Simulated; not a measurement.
# AsF3: crystal against free molecules

Computed with DFT PBE+D3(BJ), scalar-relativistic, plane waves, PAW.

Cutoff 420 eV; k points 4×4×4 on the computed 16-atom cell (Γ-centred); Gaussian smearing, width 0.02 eV; no spin polarisation.

The relaxed primitive cell holds 4 AsF3 (symmetry kept; residual pressure 0.02 GPa). Each molecule is also computed alone in a box with 9 Å or more between images, first as cut from the crystal, then relaxed.

```cif
data_structure
_symmetry_space_group_name_H-M 'P 1'
_symmetry_Int_Tables_number 1
_cell_length_a 6.9279
_cell_length_b 5.2285
_cell_length_c 7.3788
_cell_angle_alpha 90.000
_cell_angle_beta 90.000
_cell_angle_gamma 90.000
_cell_volume 267.28
loop_
_atom_site_label
_atom_site_type_symbol
_atom_site_fract_x
_atom_site_fract_y
_atom_site_fract_z
_atom_site_occupancy
As1 As 0.21361 0.46661 0.75158 1
As2 As 0.78639 0.53339 0.25158 1
As3 As 0.71361 0.03339 0.75158 1
As4 As 0.28639 0.96661 0.25158 1
F1 F 0.32504 0.19825 0.64725 1
F2 F 0.67496 0.80175 0.14725 1
F3 F 0.82504 0.30175 0.64725 1
F4 F 0.17496 0.69825 0.14725 1
F5 F 0.06352 0.10724 0.31193 1
F6 F 0.93648 0.89276 0.81193 1
F7 F 0.56352 0.39276 0.31193 1
F8 F 0.43648 0.60724 0.81193 1
F9 F 0.30603 0.13472 0.04404 1
F10 F 0.69397 0.86528 0.54404 1
F11 F 0.80603 0.36528 0.04404 1
F12 F 0.19397 0.63472 0.54404 1
```

Question: What is the lattice energy?

Answer: -0.529 eV (-51.0 kJ/mol) a molecule against the relaxed free molecules, without zero-point or thermal terms. Free molecules keep the site symmetry that they have in the crystal, and one conformer stands for all of a formula. The molecules are strained by 0.054 eV each in the crystal, which takes 66.8 Å³ a molecule. The gap on the mesh is 5.29 eV in the crystal and 6.54 eV between the free molecule's highest filled and lowest empty level.

Wall time of the runs, where recorded: PBE+D3(BJ) single point (4 atoms), 2 s; PBE+D3(BJ) relaxation (4 atoms), 8.9 s; PBE+D3(BJ) cell relaxation (16 atoms), 30 s. They ran on 4 threads of Intel Xeon Platinum 8488C (Sapphire Rapids). Launch command: `dft run input.yaml --threads 4 --pin off --max-ram 9216MiB --backend cpu --events-out ev --progress --plain --runs-dir out`. Each time covers all that its run computed. The hosts were shared with other jobs. The program was a development build.
